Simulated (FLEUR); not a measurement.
An input for FLEUR MaX-R8.1 (patched build s14) (Ta2C):

File inp.xml:

```xml
<?xml version="1.0" encoding="UTF-8" standalone="no"?>
<fleurInput fleurInputVersion="0.39">
   <comment>
      Ta2C                                                                                                
   </comment>
   <calculationSetup>
      <cutoffs Kmax="4.76" Gmax="14.7" GmaxXC="14.7" numbands="0"/>
      <scfLoop itmax="50" minDistance="0.0002" maxIterBroyd="50" imix="Anderson" alpha="0.05" precondParam="0.0" spinf="2.0"/>
      <coreElectrons ctail="T" frcor="F" kcrel="0" coretail_lmax="0"/>
      <xcFunctional name="PBEsol" relativisticCorrections="F"/>
      <magnetism jspins="2"/>
      <soc l_soc="F" theta="0.0" phi="0.0" spav="F"/>
      <expertModes spex="0" secvar="F"/>
      <geometryOptimization l_f="F" forcealpha="1.0" forcemix="BFGS" epsdisp="0.00001" epsforce="0.00001"/>
      <ldaU l_linMix="F" mixParam="0.05" spinf="1.0"/>
   </calculationSetup>
   <cell>
      <bzIntegration valenceElectrons="58.0" mode="hist" fermiSmearingEnergy="0.00183747">
         <kPointListSelection listName="default-1"/>
         <!-- k-points included here -->
         <xi:include xmlns:xi="http://www.w3.org/2001/XInclude" href="kpts.xml"> </xi:include>
      </bzIntegration>
      <!-- symmetry operations included here -->
      <xi:include xmlns:xi="http://www.w3.org/2001/XInclude" href="sym.xml"> </xi:include>
      <bulkLattice scale="1.0">
         <bravaisMatrix>
            <row-1>    5.8195646685217923     0.0037265399177112     0.0836336090964222</row-1>
            <row-2>   -2.9065537371770169     5.1436077440262480     0.0449036721727452</row-2>
            <row-3>    0.1331935664401818     0.1594758773811186     9.3173041059709227</row-3>
         </bravaisMatrix>
      </bulkLattice>
   </cell>
   <atomSpecies>
      <species name="Tantalum (.501" element="Ta" atomicNumber="73">
         <mtSphere radius="2.31" gridPoints="763" logIncrement="0.017"/>
         <atomicCutoffs lmax="9" lnonsphr="7"/>
         <electronConfig flipSpins="F">
            <coreConfig>(1s1/2) (2s1/2) (2p1/2) (2p3/2) (3s1/2) (3p1/2) (3p3/2) (4s1/2) (3d3/2) (3d5/2) (4p1/2) (4p3/2) (4d3/2) (4d5/2)</coreConfig>
            <valenceConfig>(5s1/2) (5p1/2) (5p3/2) (6s1/2) (4f5/2) (4f7/2) (5d3/2) (5d5/2)</valenceConfig>
            <stateOccupation state="(5d3/2)" spinUp="0.6" spinDown="0.6"/>
            <stateOccupation state="(5d5/2)" spinUp="1.1505" spinDown="0.6495"/>
         </electronConfig>
         <energyParameters s="6" p="6" d="5" f="4"/>
         <ldaU l="2" U="5" J="0.9" l_amf="F"/>
         <lo type="SCLO" l="0" n="5" eDeriv="0"/>
         <lo type="SCLO" l="1" n="5" eDeriv="0"/>
         <lo type="SCLO" l="3" n="4" eDeriv="2"/>
      </species>
      <species name="Carbon (C)" element="C" atomicNumber="6">
         <mtSphere radius="1.43" gridPoints="473" logIncrement="0.022"/>
         <atomicCutoffs lmax="6" lnonsphr="4"/>
         <electronConfig flipSpins="F">
            <coreConfig>(1s1/2)</coreConfig>
            <valenceConfig>(2s1/2) (2p1/2) (2p3/2)</valenceConfig>
            <stateOccupation state="(2p1/2)" spinUp="0.333333" spinDown="0.333333"/>
            <stateOccupation state="(2p3/2)" spinUp="0.666667" spinDown="0.666667"/>
         </electronConfig>
         <energyParameters s="2" p="2" d="3" f="4"/>
         <lo type="SCLO" l="0" n="2" eDeriv="2"/>
         <lo type="SCLO" l="1" n="2" eDeriv="2"/>
         <lo type="SCLO" l="2" n="3" eDeriv="2"/>
      </species>
   </atomSpecies>
   <atomGroups>
      <atomGroup species="Tantalum (.501">
         <relPos label="                   1">-1.000/3.000 1.000/3.000 -.2520100000</relPos>
         <relPos label="                   2">1.000/3.000 -1.000/3.000 .2520100000</relPos>
         <force calculate="T" relaxXYZ="TTT"/>
      </atomGroup>
      <atomGroup species="Carbon (C)">
         <relPos label="                   3">.0000000000 .0000000000 .0000000000</relPos>
         <force calculate="T" relaxXYZ="TTT"/>
      </atomGroup>
   </atomGroups>
   <output dos="F" band="F" slice="F">
      <checks vchk="F" cdinf="F"/>
      <bandDOS minEnergy="-.5*Htr" maxEnergy="0.5*Htr" sigma="0.015" storeEVData="T"/>
      <vacuumDOS vacdos="F" integ="F" star="F" nstars="0" locx1="0.0" locy1="0.0" locx2="0.0" locy2="0.0" nstm="0" tworkf="0.0"/>
      <unfoldingBand unfoldBand="F" supercellX="1" supercellY="1" supercellZ="1"/>
      <plotting iplot="0" polar="F">
         <plot TwoD="T" vec1="  1.0  0.0  0.0" vec2="  0.0  1.0  0.0" vec3="  0.0  0.0  1.0" zero="  0.0  0.0  0.0" file="plot"/>
      </plotting>
      <chargeDensitySlicing numkpt="0" minEigenval="0.0" maxEigenval="0.0" nnne="0" pallst="F"/>
      <specialOutput eonly="F"/>
      <magneticCircularDichroism mcd="F" energyLo="-10.0" energyUp="0.0"/>
   </output>
  <!-- We include the file relax.xml here to enable relaxations (see documentation) -->
  <xi:include xmlns:xi="http://www.w3.org/2001/XInclude" href="relax.xml"> <xi:fallback/> </xi:include>
</fleurInput>
```

The input crystal.txt:

```
Ta2C
&input cartesian=F /
3.0795810000  0.0019720000  0.0442570000
-1.5380820000  2.7218800000  0.0237620000
0.0704830000  0.0843910000  4.9305050000
1.8897261246
1.0 1.0 1.0

3
73 0.6666666667  0.3333333333  0.7479900000 : 0.501
73 0.3333333333  0.6666666667  0.2520100000 : 0.501
6 0.0000000000  0.0000000000  0.0000000000

&kpt div1=6 div2=6 div3=4 gamma=T /
```

Potentials or basis: all-electron, FLAPW.

Run with:

```console
$ inpgen -f crystal.txt -profile fastHighL
$ # inp.xml edited to the form shown
$ fleur
```

Task: What does the program do with it?

Result: The run stopped without a result. It printed:

Output:

```text
inp.xml:10: Schemas validity error : Element 'xcFunctional', attribute 'name': [facet 'enumeration'] The value 'PBEsol' is not an element of the set {'x-a', 'mjw', 'pz', 'bh', 'wign', 'hl', 'vwn', 'xal', 'l91', 'pw91', 'pbe', 'rpbe', 'Rpbe', 'wc', 'PBEs', 'pbe0', 'hse', 'vhse', 'lhse', 'hf', 'LibXC'}.
      Welcome to FLEUR        (www.flapw.de)
      MaX-Release 8.1          (www.max-centre.eu)
**************FLEUR-Error*****************
Error message: XML document cannot be validated against Schema.
Error occurred in subroutine: xml%ValidateDoc
Hint: If there are no details listed above this message use 'xmllint --xinclude --schema FleurInputSchema.xsd inp.xml'.
*****************************************
 Last known location:
 Last timer:Initialization
 Timerstack:
 Timer:Total Run
 *****************************************
STOP 1
```

The revPBE+U single point behind this (3 atoms in its input) lasted 0.03 s of wall time on one thread of Intel Xeon Platinum 8488C (Sapphire Rapids). The command was `inpgen -f crystal.txt -profile fastHighL; fleur`. The host was shared, so the time is rough.
